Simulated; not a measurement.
BaBiO3:

```
CELL_PARAMETERS angstrom
4.42811 0.00000 0.00000
0.00000 4.42811 0.00000
0.00000 0.00000 4.42811
ATOMIC_POSITIONS crystal
Bi 0.00000 0.00000 0.00000
Ba 0.50000 0.50000 0.50000
O 0.00000 0.00000 0.50000
O 0.50000 0.00000 0.00000
O 0.00000 0.50000 0.00000
```

The cell comes from a database or a generator and needn't be the stable form of this composition.

- Program: an electronic-structure code
- Task: single point
- Functional: PBE
- Potentials or basis: built-in PAW
- Cutoff: 420 eV (not typed: the program's choice for these potentials)
- k mesh: 6 × 6 × 6
- Occupations: fermi-dirac, width 0.05 eV
- Spin: no spin polarisation

On this cell: pressure -1.0 GPa; largest force zero by symmetry; band gap on the k mesh none (metal or under the smearing width).

The same run follows on a disturbed copy (atoms moved at random, drawn with an rms of 0.05 Å):

```xyz
5
Lattice="4.4281 0.0000 0.0000 0.0000 4.4281 0.0000 0.0000 0.0000 4.4281" Properties=species:S:1:pos:R:3 pbc="T T T"
Bi    0.0090   -0.0122    0.0264
Ba    2.2005    2.2423    2.2275
O     0.0057   -0.0337    2.1944
O     2.1929    0.0234    0.0228
O     0.0313    2.1603   -0.0350
```

What does the disturbed cell give?

The energy (extrapolated to zero smearing) moves by +4.9 meV/atom; pressure -0.7 GPa; largest force 0.415 eV/Å; band gap on the k mesh none (metal or under the smearing width).

Forces on the atoms (eV/Å):
```
Bi  -0.199 -0.118 -0.341
Ba  -0.002 -0.079  0.046
O   -0.031 -0.080  0.310
O    0.287 -0.133 -0.034
O   -0.055  0.411  0.018
```

Stress tensor (GPa, compression positive):
```
-0.79 -0.06 -0.02
-0.06 -0.79 -0.02
-0.02 -0.02 -0.66
```

Caveats: spin-orbit coupling is left out, which moves the levels of the heavy elements; an odd number of electrons without spin polarisation forces a metal; a magnetic or distorted state may lie lower.

Of two timed runs behind this (PBE single point; inputs of 5 atoms), the shorter needed 2 s of wall time and the longer 15 s, on 2 threads of Arm Neoverse V1. Launch command: `dft run input.yaml --threads 2 --pin off --max-ram 5120MiB --backend cpu --events-out ev --progress --plain --runs-dir out`. The hosts were shared, and the program was a development build.
